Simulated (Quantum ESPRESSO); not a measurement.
BaO2, 3 atoms in the cell. It takes space group I4/mmm (No. 139, tetragonal). The conventional cell has a = 3.802 Å, b = 3.802 Å, c = 6.779 Å, α = 90.00°, β = 90.00°, γ = 90.00°. Around Ba (site symmetry 4/mmm) lie 10 O at 2.65 to 2.79 Å. O (site symmetry 4mm) is surrounded by 1 O at 1.48 Å. 

* Program: Quantum ESPRESSO 7.5
* Task: dielectric tensor
* Functional: LDA
* Potentials or basis: GBRV 1.5 LDA
* Cutoff: 612 eV
* Density cutoff: 4898 eV
* k mesh: 8 × 8 × 8, shifted
* Occupations: fermi-dirac, width 0.05 eV
* Spin: no spin polarisation
* Form of the LDA correlation: PZ81
* Mixing beta: 0.5
* Most SCF iterations: 120
* SCF threshold: 6e-10 Ry

Potentials or basis: GBRV 1.5 LDA.

Command:

```sh
$ OMP_NUM_THREADS=1 pw.x -in pw.in > pw.out
$ OMP_NUM_THREADS=1 pw.x -in gamma.in > gamma.out
$ OMP_NUM_THREADS=1 pw.x -in scf2.in > scf2.out
$ OMP_NUM_THREADS=1 ph.x -in ph.in > ph.out
```

Hardware: 1 thread of Intel(R) Xeon(R) Processor @ 2.50GHz (Skylake/Cascade Lake), with other jobs on the host.

Q: Estimate the wall time of this run.

A: Run time: 12 min on 1 thread of Intel(R) Xeon(R) Processor @ 2.50GHz (Skylake/Cascade Lake), on a shared host, peak memory 0.31 GiB. Counts: scf iterations 11, k pools 1, bands 18, k points 56, g dense 38163.
